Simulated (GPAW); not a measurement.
# TiRh (P4/mmm) in GPAW: notebook

Runs on TiRh. Level: PBEsol. Tasks: single point.

All numbers are computed with GPAW 26.7.0; they aren't measurements. Logs are shortened: lines on timing, memory, paths and dates and some standing lists are left out, and cuts for length are marked. The log counts tension as positive stress, the text compression.

## 1. The structure

Symmetry: P4/mmm, No. 123, tetragonal system. Conventional cell: a = 2.868 Å, b = 2.868 Å, c = 3.350 Å, α = 90.00°, β = 90.00°, γ = 90.00°. Rh (site symmetry 4/mmm) is surrounded by 8 Ti at 2.63 Å and 4 Rh at 2.87 Å. Ti (site symmetry 4/mmm) has 8 Rh at 2.63 Å and 4 Ti at 2.87 Å as nearest neighbours.

## 2. Single point, PBEsol, 13.78 Å³/atom

The input, run.py:

```python
from ase import Atoms
from ase.dft.bandgap import bandgap
from ase.io import write
from ase.units import GPa
from gpaw import GPAW, PW, setup_paths

setup_paths.insert(0, '.')

atoms = Atoms(['Rh', 'Ti'],
              cell=[[2.86848, 0.0, 0.0],
                    [0.0, 2.86848, 0.0],
                    [0.0, 0.0, 3.35]],
              scaled_positions=[[0.0, 0.0, 0.0],
                                [0.5, 0.5, 0.5]],
              pbc=True)

calc = GPAW(mode=PW(600),
            xc='PBEsol',
            kpts={'size': (9, 9, 8), 'gamma': True},
            occupations={'name': 'fermi-dirac', 'width': 0.05},
            nbands=26,
            convergence={'density': 1e-05, 'energy': 1e-05},
            maxiter=150,
            txt='gpaw.txt')
atoms.calc = calc
energy = atoms.get_potential_energy()
forces = atoms.get_forces()
stress = atoms.get_stress()
calc.write('gs.gpw')
write('result.traj', atoms)
print(f'Energy: {energy:.6f} eV')
print('Forces (eV/A):')
print(forces.round(4))
print('Stress (GPa):', (stress / GPa).round(3))
print('Fermi level:', round(calc.get_fermi_level(), 4), 'eV')
print(f'Gap: {bandgap(calc)[0]:.4f} eV, direct: {bandgap(calc, direct=True)[0]:.4f} eV')
```

Potentials or basis: PAW data sets generated in the run's folder for this functional, pw.

Command:

```
gpaw-setup -f PBEsol Rh Ti
OMP_NUM_THREADS=1 python run.py
```

gpaw.txt:

```text
__  _  _
 | _ |_)|_||  |
 |__||  | ||/\| - 26.7.0

Input parameters:
  mode=PW(ecut=600.0),
  convergence={'density': 1e-05, 'energy': 1e-05},
  kpts=MonkhorstPack(size=(9, 9, 8), gamma=True),
  maxiter=150,
  nbands=26,
  occupations=Occupations(name='fermi-dirac', width=0.05),
  xc=XC(name='PBEsol')

Diagonalizing LCAO Hamiltonian
Converting LCAO to pw mode
   .------.
  /|      |
 * |      |
 | | Ti   |
 | .------.
 |/      /
 Rh-----*

Atoms  # Å, Bohr magnetons
|   | symbol |        x |        y |        z |    initial magnetic moments |
|---|--------|----------|----------|----------|-----------------------------|
| 0 |     Rh | 0.000000 | 0.000000 | 0.000000 | ( 0.0000,  0.0000,  0.0000) |
| 1 |     Ti | 1.434240 | 1.434240 | 1.675000 | ( 0.0000,  0.0000,  0.0000) |

Unit cell  # Å
| periodic |        x |        y |        z |  lengths |    angles |
|----------|----------|----------|----------|----------|-----------|
|      yes | 2.868480 | 0.000000 | 0.000000 | 2.868480 | 90.000000 |
|      yes | 0.000000 | 2.868480 | 0.000000 | 2.868480 | 90.000000 |
|      yes | 0.000000 | 0.000000 | 3.350000 | 3.350000 | 90.000000 |

Number of symmetries: 16
Symmetry operations  # r_c * U_cc + t_c -> r_c
|    | kind |            matrix            |
|----|------|------------------------------|
|  0 |  E   |  1, 0, 0,  0, 1, 0,  0, 0, 1 |
|  1 |  σ   |  1, 0, 0,  0, 1, 0,  0, 0,-1 |
|  2 |  σ   |  1, 0, 0,  0,-1, 0,  0, 0, 1 |
|  3 |  C2  |  1, 0, 0,  0,-1, 0,  0, 0,-1 |
|  4 |  σ   |  0, 1, 0,  1, 0, 0,  0, 0, 1 |
|  5 |  C2  |  0, 1, 0,  1, 0, 0,  0, 0,-1 |
|  6 |  C4  |  0, 1, 0, -1, 0, 0,  0, 0, 1 |
|  7 |  S4  |  0, 1, 0, -1, 0, 0,  0, 0,-1 |
|  8 |  C4  |  0,-1, 0,  1, 0, 0,  0, 0, 1 |
|  9 |  S4  |  0,-1, 0,  1, 0, 0,  0, 0,-1 |
| 10 |  σ   |  0,-1, 0, -1, 0, 0,  0, 0, 1 |
| 11 |  C2  |  0,-1, 0, -1, 0, 0,  0, 0,-1 |
| 12 |  σ   | -1, 0, 0,  0, 1, 0,  0, 0, 1 |
| 13 |  C2  | -1, 0, 0,  0, 1, 0,  0, 0,-1 |
| 14 |  C2  | -1, 0, 0,  0,-1, 0,  0, 0, 1 |
| 15 |  i   | -1, 0, 0,  0,-1, 0,  0, 0,-1 |

BZ-sampling:
  Number of BZ points: 648
  Number of IBZ points: 75

  Monkhorst-Pack size: [9, 9, 8]
  Monkhorst-Pack shift: [0.0, 0.0, 0.0625]

K-points  # in reciprocal-cell coordinates
|     |                                coordinates |     weight |
|-----|--------------------------------------------|------------|
|   0 | (  0.00000000,   0.00000000,   0.00000000) | 0.00154321 |
|   1 | (  0.00000000,   0.00000000,   0.12500000) | 0.00308642 |
|   2 | (  0.00000000,   0.00000000,   0.25000000) | 0.00308642 |
|   3 | (  0.00000000,   0.00000000,   0.37500000) | 0.00308642 |
|   4 | (  0.00000000,   0.00000000,   0.50000000) | 0.00154321 |
|   5 | (  0.11111111,   0.00000000,   0.00000000) | 0.00617284 |
|   6 | (  0.11111111,   0.00000000,   0.12500000) | 0.01234568 |
|   7 | (  0.11111111,   0.00000000,   0.25000000) | 0.01234568 |
|   8 | (  0.11111111,   0.00000000,   0.37500000) | 0.01234568 |
|   9 | (  0.11111111,   0.00000000,   0.50000000) | 0.00617284 |
| ... |                                            |            |
|  74 | (  0.44444444,   0.44444444,   0.50000000) | 0.00617284 |

Plane wave coefficients: 945
Cutoff: 600.0 eV

Spin-components: 1 (collinear spins)
Bands:           26
Projectors:      12
Spin-degeneracy: 2
Datatype:        complex128

Parallelization:
  kpt:    1
  domain: 1
  band:   1

Density:
  Valence electrons: 27.0
  Components: 1
  Grid points: [18 18 20]
  Charge: 0.0  # |e|

Potential:
  Grid points: [18 18 20]

species:
  Rh:
    name:    Rhodium
    Z:       45.0
    valence: 15
    core:    30
    charge:  0.0  # [|e|]
    compensation charges:
      type: gauss
      rc: 0.38  # [Å]
      lmax: 2
    cutoffs:
      filter: 2.48  # [Å]
      core: 2.35  # [Å]
    projectors
    | kind |    occ | energy [eV] | rcut [Å] |
    |------|--------|-------------|----------|
    |   5s |  1.000 |      -4.322 |    1.270 |
    |   4p |  6.000 |     -50.387 |    1.381 |
    |   5p |  0.000 |      -0.797 |    1.381 |
    |   4d |  8.000 |      -5.955 |    1.244 |
    |    s |        |      22.889 |    1.270 |
    |    d |        |      21.257 |    1.244 |

    Using partial waves for Rh as LCAO basis

  Ti:
    name:    Titanium
    Z:       22.0
    valence: 12
    core:    10
    charge:  0.0  # [|e|]
    compensation charges:
      type: gauss
      rc: 0.38  # [Å]
      lmax: 2
    cutoffs:
      filter: 2.23  # [Å]
      core: 1.02  # [Å]
    projectors
    | kind |    occ | energy [eV] | rcut [Å] |
    |------|--------|-------------|----------|
    |   3s |  2.000 |     -62.441 |    1.270 |
    |   4s |  2.000 |      -4.477 |    1.270 |
    |   3p |  6.000 |     -38.776 |    1.058 |
    |   4p |  0.000 |      -1.449 |    1.058 |
    |   3d |  2.000 |      -4.275 |    1.058 |
    |    d |        |      22.937 |    1.058 |

    Using partial waves for Ti as LCAO basis

Reference energy: -153267.409094  # eV

eigensolver:
  PPCG
  Converge bands: occupied
  niter=2

density mixing:
  MSR1-Mixer
  Pratt-step length: 0.05
  Maximum mixing coefficient: 0.75
  Old densities: 10
  SVD Regularization: 0.005
  Good broyden scale: 1.0
  Trust region scale: 1.0
  Backstep threshold: 4.0
  History deletion threshold: 6.0
  Fourier metric: weight=20.0, sigma=0.015

occupation numbers:
  Fermi-Dirac:
    width: 0.0500  # eV

poisson solver:
  ecut: 4800.0  # eV

xc functional:
  name: PBEsol with 2 nearest neighbor stencil

convergence criteria:
- Maximum integral of absolute [dens]ity change: 1e-05 electrons / valence electron
- Maximum [total energy] change in last 3 cyles: 1e-05 eV / valence electron
- Maximum integral of absolute [eigenst]ate change: 4e-08 eV^2 / valence electron
maximum number of iterations: 150

SCF iterations
|iter     | |      energy | eigst |  dens |
|---------|-|-------------|-------|-------|
|iter:   1| |  -18.238185 | +0.19 |       |
|iter:   2| |  -17.688798 | -2.33 | -1.05 |
|iter:   3| |  -16.976091 | -2.00 | -1.14 |
|iter:   4| |  -16.775942 | -2.16 | -1.44 |
|iter:   5| |  -16.773817 | -3.48 | -2.14 |
|iter:   6| |  -16.774630 | -3.02 | -2.33 |
|iter:   7| |  -16.774761 | -5.43 | -3.32 |
|iter:   8| |  -16.774789c| -5.42 | -3.50 |
|iter:   9| |  -16.774784c| -7.28 | -4.13 |
|iter:  10| |  -16.774782c| -7.97c| -4.41 |
|iter:  11| |  -16.774782c| -8.36c| -5.51c|

Converged in 11 steps
Energy contributions relative to reference atoms: (reference = -153267.409094)

Energy contributions:
  Kinetic:           9.146535
  Coulomb:         -10.648481
  Zero:              0.030843
  External:          0.000000
  Xc:              -15.295528
  Entropy:          -0.016302
  Spinorbit:         0.000000
  ----------------------------
  Free energy:     -16.782932
  Extrapolated:    -16.774782

dipole moment: (-8.712124, -8.712124, -10.174593)  # |e|*Ang

Fermi level: 11.752
Eigenvalues  # (at kpt = [0.000, 0.000, 0.000])
| band index |      eig [eV] | occ [0-2] |
|------------|---------------|-----------|
|          0 |       -45.197 |     2.000 |
|        ... |               |           |
|          5 |       -21.359 |     2.000 |
|          6 |       -21.359 |     2.000 |
|          7 |         4.089 |     2.000 |
|          8 |         6.081 |     2.000 |
|          9 |         6.278 |     2.000 |
|         10 |         9.225 |     2.000 |
|         11 |         9.225 |     2.000 |
|         12 |        10.215 |     2.000 |
|         13 |        11.980 |     0.020 |
|         14 |        13.281 |     0.000 |
|         15 |        14.717 |     0.000 |
|         16 |        14.879 |     0.000 |
|         17 |        14.879 |     0.000 |
|         18 |        18.122 |     0.000 |
|         19 |        22.904 |     0.000 |
|         20 |        22.904 |     0.000 |
|        ... |               |           |
|         25 |        31.457 |     0.000 |

No gap
No difference between direct/indirect transitions

Forces  # eV/Ang
|       x |       y |       z |
|---------|---------|---------|
| 0.00000 | 0.00000 | 0.00000 |  # Rh   0
| 0.00000 | 0.00000 | 0.00000 |  # Ti   1

Stress tensor  # eV/Ang^3
|         x |         y |         z |
|-----------|-----------|-----------|
| -0.076795 |  0.000000 |  0.000000 |
|  0.000000 | -0.076795 |  0.000000 |
|  0.000000 |  0.000000 | -0.071592 |

# Writing to gs.gpw (mode='')
```

Wall time 34 s (1 thread of Arm Neoverse V2, shared host); peak memory 0.18 GiB.

What came out:

- Free energy: -16.7829 eV
- Pressure: 12.0 GPa
- Band gap on the k mesh: none (metal or under the smearing width)

Caveat: the density grid can change from cell to cell, which puts small steps into energies and stress.

## 3. Single point, PBEsol, 14.36 Å³/atom

Changes to run.py since step 2:

```diff
@@ -9,4 +9,4 @@
 atoms = Atoms(['Rh', 'Ti'],
-              cell=[[2.86848, 0.0, 0.0],
-                    [0.0, 2.86848, 0.0],
+              cell=[[2.92824, 0.0, 0.0],
+                    [0.0, 2.92824, 0.0],
                     [0.0, 0.0, 3.35]],
```

Potentials or basis: PAW data sets generated in the run's folder for this functional, pw.

Command:

```
gpaw-setup -f PBEsol Rh Ti
OMP_NUM_THREADS=1 python run.py
```

Run time: 34 s. Hardware: 1 thread of Arm Neoverse V2, shared host; peak memory 0.17 GiB.

Results (log left out):

* Free energy: -16.8366 eV
* Pressure: 2.2 GPa
* Band gap on the k mesh: none (metal or under the smearing width)

Caveat: the density grid can change from cell to cell, which puts small steps into energies and stress.
